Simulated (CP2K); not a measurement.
Here is a CP2K 2026.2 calculation.

File sr3sno_charges.inp:

```
&GLOBAL
  PROJECT sr3sno_charges
  RUN_TYPE ENERGY_FORCE
  PRINT_LEVEL LOW
&END GLOBAL
&FORCE_EVAL
  METHOD QS
  STRESS_TENSOR ANALYTICAL
  &DFT
    BASIS_SET_FILE_NAME BASIS_MOLOPT_UZH
    POTENTIAL_FILE_NAME POTENTIAL_UZH
    &MGRID
      CUTOFF 700
      REL_CUTOFF 60
      NGRIDS 5
    &END MGRID
    &QS
      METHOD GPW
      EPS_DEFAULT 1.0E-9
    &END QS
    &KPOINTS
      SCHEME MONKHORST-PACK 5 5 5
      GAMMA_CENTERED T
      SYMMETRY T
      SYMMETRY_BACKEND SPGLIB
    &END KPOINTS
    &SCF
      SCF_GUESS ATOMIC
      EPS_SCF 1.0E-6
      MAX_SCF 100
      ADDED_MOS 16
      CHOLESKY OFF
      EPS_EIGVAL 1.0E-7
      &DIAGONALIZATION ON
        ALGORITHM STANDARD
      &END DIAGONALIZATION
      &MIXING ON
        METHOD BROYDEN_MIXING
        ALPHA 0.4
        BETA 1.5
        NBUFFER 8
      &END MIXING
      &SMEAR ON
        METHOD FERMI_DIRAC
        ELECTRONIC_TEMPERATURE [K] 580.226
      &END SMEAR
    &END SCF
    &XC
      &XC_FUNCTIONAL PBE
      &END XC_FUNCTIONAL
    &END XC
    &PRINT
      &KPOINTS ON
      &END KPOINTS
      &MULLIKEN ON
      &END MULLIKEN
      &MO ON
        ENERGIES T
        OCCUPATION_NUMBERS T
        &EACH
          QS_SCF 0
        &END EACH
        ADD_LAST NUMERIC
      &END MO
      &LOWDIN ON
      &END LOWDIN
      &HIRSHFELD ON
        SHAPE_FUNCTION DENSITY
      &END HIRSHFELD
      &VORONOI ON
        VORONOI_RADII COVALENT
      &END VORONOI
      &E_DENSITY_CUBE ON
        STRIDE 2
      &END E_DENSITY_CUBE
      &V_HARTREE_CUBE ON
        STRIDE 2
      &END V_HARTREE_CUBE
      &ELF_CUBE ON
        STRIDE 2
      &END ELF_CUBE
    &END PRINT
  &END DFT
  &SUBSYS
    &CELL
      A 5.1200000000 0.0000000000 0.0000000000
      B 0.0000000000 5.1200000000 0.0000000000
      C 0.0000000000 0.0000000000 5.1200000000
      PERIODIC XYZ
    &END CELL
    &COORD
      SCALED
      Sn  0.0000000000 0.0000000000 0.0000000000
      Sr  0.5000000000 0.5000000000 0.0000000000
      Sr  0.5000000000 0.0000000000 0.5000000000
      Sr  0.0000000000 0.5000000000 0.5000000000
      O   0.5000000000 0.5000000000 0.5000000000
    &END COORD
    &KIND Sn
      BASIS_SET TZV2P-MOLOPT-PBE-GTH-q4
      POTENTIAL GTH-PBE-q4
    &END KIND
    &KIND Sr
      BASIS_SET TZV2P-MOLOPT-PBE-GTH-q10
      POTENTIAL GTH-PBE-q10
    &END KIND
    &KIND O
      BASIS_SET TZV2P-MOLOPT-PBE-GTH-q6
      POTENTIAL GTH-PBE-q6
    &END KIND
    &PRINT
      &ATOMIC_COORDINATES ON
      &END ATOMIC_COORDINATES
      &CELL ON
      &END CELL
      &SYMMETRY ON
      &END SYMMETRY
    &END PRINT
  &END SUBSYS
  &PRINT
    &FORCES ON
    &END FORCES
    &STRESS_TENSOR ON
    &END STRESS_TENSOR
  &END PRINT
&END FORCE_EVAL
```

Potentials or basis: POTENTIAL_UZH Sn GTH-PBE-q4, Sr GTH-PBE-q10, O GTH-PBE-q6; TZV2P-MOLOPT-PBE-GTH basis.

Run with:

```console
$ OMP_NUM_THREADS=1 cp2k.psmp -i sr3sno_charges.inp -o sr3sno_charges.out
```

(1) Estimate the Mulliken charges.

(2) Estimate the Hirshfeld charges.

(3) Predict the pressure.

Answers

(1) Sn -0.69; Sr +0.75; O -1.57 e.

(2) Sn -0.22; Sr +0.22; O -0.44 e.

(3) 1.9 GPa.

Caveat: the basis of atomic orbitals isn't converged, which shifts pressures, moduli and gaps.

Timing: the CP2K run behind this (5 atoms in its input) needed 39 s of wall time on one thread of Arm Neoverse V1. The host was shared with other jobs.
